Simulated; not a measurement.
# KMgF3 with scf.mixing.algorithm, scf.mixing.beta, scf.algorithm changed

All numbers are calculated (PBE, no spin polarisation, no spin-orbit coupling; PAW set soft_2, 420 eV, k-mesh 6×6×6), not measured. These are the settings of the reference run.

Cell:

```cif
data_structure
_symmetry_space_group_name_H-M 'P 1'
_symmetry_Int_Tables_number 1
_cell_length_a 4.0539
_cell_length_b 4.0539
_cell_length_c 4.0539
_cell_angle_alpha 90.000
_cell_angle_beta 90.000
_cell_angle_gamma 90.000
_cell_volume 66.62
loop_
_atom_site_label
_atom_site_type_symbol
_atom_site_fract_x
_atom_site_fract_y
_atom_site_fract_z
_atom_site_occupancy
K1 K 0.50000 0.50000 0.50000 1
Mg1 Mg 0.00000 0.00000 0.00000 1
F1 F 0.00000 0.50000 0.00000 1
F2 F 0.00000 0.00000 0.50000 1
F3 F 0.50000 0.00000 0.00000 1
```

The reference run of this cell is solved again as a single point with these keys changed:

| key | reference run | changed run |
| --- | --- | --- |
| scf.mixing.algorithm | not typed | broyden |
| scf.mixing.beta | not typed | 0.7 |
| scf.algorithm | not typed | density_mixing |

Problem. How far do the results move?

Solution. 

| quantity | reference run | changed run |
| --- | --- | --- |
| energy, changed less reference (meV an atom) | 0 | 0.0 |
| pressure (GPa) | 0.0 | 0.0 |
| largest force (eV/Å) | 0.00 | 0.00 |
| gap on the mesh (eV) | 6.96 | 6.96 |

The results hardly move, so these settings together matter little here, or the typed value is the one that the program takes anyway. It took 6 iterations.

Caveats: a single point, atoms not relaxed again; semilocal functionals make gaps too small and can close them.

Timing: of two timed runs behind this (inputs of 5 atoms), the shorter took 0.82 s of wall time and the longer 5.8 s, on 8 threads of Arm Neoverse N1. Of these: PBE cell relaxation, 5.8 s. Launch command: `dft run input.yaml --threads 8 --pin off --max-ram 14336MiB --backend cpu --events-out ev --progress --plain --runs-dir out`. The hosts were shared, so the times are rough. The program was a development build.
